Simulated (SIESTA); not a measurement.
The system is TlBr.

```
CELL_PARAMETERS angstrom
3.98000 0.00000 0.00000
0.00000 3.98000 0.00000
0.00000 0.00000 3.98000
ATOMIC_POSITIONS crystal
Tl 0.00000 0.00000 0.00000
Br 0.50000 0.50000 0.50000
```

Base run:

* Program: SIESTA 5.4.2
* Functional: BLYP
* Potentials or basis: PseudoDojo 0.4 standard (PBE files)
* Basis: DZP (energy shift 0.003 Ry; two zetas on semicore shells)
* Grid cutoff: 500 Ry
* Energy shift: 0.003 Ry
* k mesh: 7 × 7 × 7
* Occupations: fermi-dirac, width 0.05 eV
* Spin: no spin polarisation

Its results: pressure 3.7 GPa.

Question: The run is repeated on the same cell with these changes: functional from BLYP to vdW-DF-cx. What comes out?

Answer: Pressure -0.6 GPa.

Caveats: the potentials were made for another functional, which shifts forces and pressure; the basis of atomic orbitals isn't converged, which shifts pressures, moduli and gaps.

Wall times with 2 atoms in the input: BLYP band structure, 23 s; vdW-DF-cx band structure, 35 s. They ran on one thread of Intel Xeon 6975P-C (Granite Rapids). This isn't a like-for-like benchmark. The hosts were shared, so the times are rough.
